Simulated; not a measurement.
# GdZn (Pm-3m): magnetic orders compared

One table from this session's results is given with a row withheld; the runs are named, their logs left out.

Computed with an electronic-structure code (DFT PBE, scalar-relativistic, plane waves, PAW, unless a step's input says otherwise).

### The system as given

Symmetry: Pm-3m, No. 221, cubic system. Conventional cell: a = 3.607 Å, b = 3.607 Å, c = 3.607 Å, α = 90.00°, β = 90.00°, γ = 90.00°. Gd (site symmetry m-3m) has 8 Zn at 3.12 Å as nearest neighbours. Zn (site symmetry m-3m) is surrounded by 8 Gd at 3.12 Å.

Coordinates:

```cif
data_structure
_symmetry_space_group_name_H-M 'Pm-3m'
_symmetry_Int_Tables_number 221
_cell_length_a 3.6071
_cell_length_b 3.6071
_cell_length_c 3.6071
_cell_angle_alpha 90.000
_cell_angle_beta 90.000
_cell_angle_gamma 90.000
_cell_volume 46.93
loop_
_atom_site_label
_atom_site_type_symbol
_atom_site_symmetry_multiplicity
_atom_site_Wyckoff_symbol
_atom_site_fract_x
_atom_site_fract_y
_atom_site_fract_z
_atom_site_occupancy
Gd1 Gd 1 a 0.00000 0.00000 0.00000 1
Zn1 Zn 1 b 0.50000 0.50000 0.50000 1
```

An earlier run at PBE left this cell at 23.465 Å³/atom and 0.00 GPa (12×12×12 mesh).

The first run:

The input, input.yaml:

```yaml
crystal:
  lattice:
    - [0.0, 3.6070548101, 3.6070548101]
    - [3.6070548101, 0.0, 3.6070548101]
    - [3.6070548101, 3.6070548101, 0.0]
  atoms:
    - { symbol: Gd, position: [0.0, 0.0, 0.0], spin: 7.0 }
    - { symbol: Zn, position: [0.25, 0.25, 0.25] }
    - { symbol: Gd, position: [0.5, 0.5, 0.5], spin: 7.0 }
    - { symbol: Zn, position: [0.75, 0.75, 0.75] }
basis:
  ecutwfc: 420
  ecutrho_ratio: 4
kpoints:
  mp_grid: { grid: [8, 8, 8] }
hamiltonian:
  xc: pbe
scf:
  occupations: { method: gaussian, width: 0.05 }
  lower_state_search: "off"
output:
  forces: true
  stress: true
  eigenvalues: true
  populations: true
magnetization:
  spin_polarized: true
```

Run with:

```bash
> dft run input.yaml --threads 1 --pin off --max-ram 2560MiB --backend cpu --events-out ev --progress --plain --runs-dir out
```

Among the steps run: Ferromagnetic, larger cell; Antiferromagnetic, propagation vector (1/2, 1/2, 1/2); Antiferromagnetic, propagation vector (0, 1/2, 1/2); No spin polarisation.

One table of the session follows, with a row left open; its other results are not shown here.

| order | above the lowest (meV/atom) | largest moment (μB) |
| --- | --- | --- |
| ferromagnetic | 0.0 | 7.13 |
| antiferromagnetic, propagation vector (1/2, 1/2, 1/2) | 28.8 | 7.00 |
| antiferromagnetic, propagation vector (0, 1/2, 1/2) | ? | ? |
| no spin polarisation | 3698.0 | 0.00 |

Estimate the missing values for antiferromagnetic, propagation vector (0, 1/2, 1/2).

The run gave: above the lowest (meV/atom): 25.9; largest moment (μB): 7.05. In the column «above the lowest (meV/atom)» it lies between ferromagnetic (0.0) and antiferromagnetic, propagation vector (1/2, 1/2, 1/2) (28.8).

The first row is the run of the earlier session that started with parallel moments (-6325.9837 eV/atom).

Limits of these values: Only these orders were tried, at zero temperature; the one found in experiment may not be among them. Warnings in the runs' records: given moment on shells.

Run times: 6 of the runs behind this (PBE single point; inputs of 2 to 4 atoms) took 12 s to 2.4 min of wall time each (median 38 s), on one thread of Intel Xeon at 2.5 GHz (Skylake/Cascade Lake). The hosts were shared, so the times are rough. The program was a development build.
